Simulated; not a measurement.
**Ni: searching below the plain SCF**

Computed with an electronic-structure code (DFT PBE, PAW, plane waves, scalar-relativistic, unless a step's input says otherwise).

## 1. The system as given

It takes space group Fm-3m (No. 225, cubic). Conventional cell: a = 3.581 Å, b = 3.581 Å, c = 3.581 Å, α = 90.00°, β = 90.00°, γ = 90.00°. Ni (site symmetry m-3m) is surrounded by 12 Ni at 2.53 Å.

Coordinates:

```
CELL_PARAMETERS angstrom
-1.79050 -1.79050 -3.58100
1.79050 -1.79050 0.00000
-1.79050 -1.79050 0.00000
ATOMIC_POSITIONS crystal
Ni 0.00000 0.00000 0.00000
Ni 0.50000 0.50000 0.00000
```

Atoms are counted from 1 in the order of input.yaml (Ni2 and so on).

Known so far: 7 plain starts ended in 2 states. The lowest came from “a moment on one site alone, plain SCF [Ni2 2.00 μB]”: ferromagnetic, site moments Ni1 0.69, Ni2 0.69 μB, total 1.30 μB per cell, no gap on the k-mesh, free energy -11679.4638 eV.

Runs to come: parallel moments, default search for lower states; opposed moments +-, default search for lower states; the moments typed in its input, symmetry off, plain SCF; the moments typed in its input, standard search for lower states.

A plain SCF has the search for lower states switched off and ends at the first converged state. The default search runs further SCF cycles only where the state itself hints at a lower one. The standard and full searches may also try other magnetic orders and fillings, and need not reach the lowest state. With a search on, the program may also reshape the start on open shells. Ends within 0.2 meV/atom and 0.1 μB count as one state.

The total moment includes the space between the atomic spheres.

## 2. Parallel moments, default search for lower states

Contents of input.yaml:

```yaml
crystal:
  lattice:
    - [-1.7905, -1.7905, -3.581]
    - [1.7905, -1.7905, 0.0]
    - [-1.7905, -1.7905, 0.0]
  atoms:
    - { symbol: Ni, position: [0.0, 0.0, 0.0], spin: 2.0 }
    - { symbol: Ni, position: [0.5, 0.5, 0.0], spin: 2.0 }
magnetization:
  spin_polarized: true
hamiltonian:
  xc: pbe
  pseudopotentials: { kind: paw }
basis:
  ecutwfc: 420
kpoints:
  mp_grid: { grid: [9, 12, 15] }
scf:
  occupations: { method: fermi_dirac, width: 0.1 }
output:
  forces: true
  stress: true
```

**Question.** How long does this run take on 2 threads of an x86-64 CPU, shared host, and how much memory does it need?

About 19 s, with a peak of 0.71 GiB.
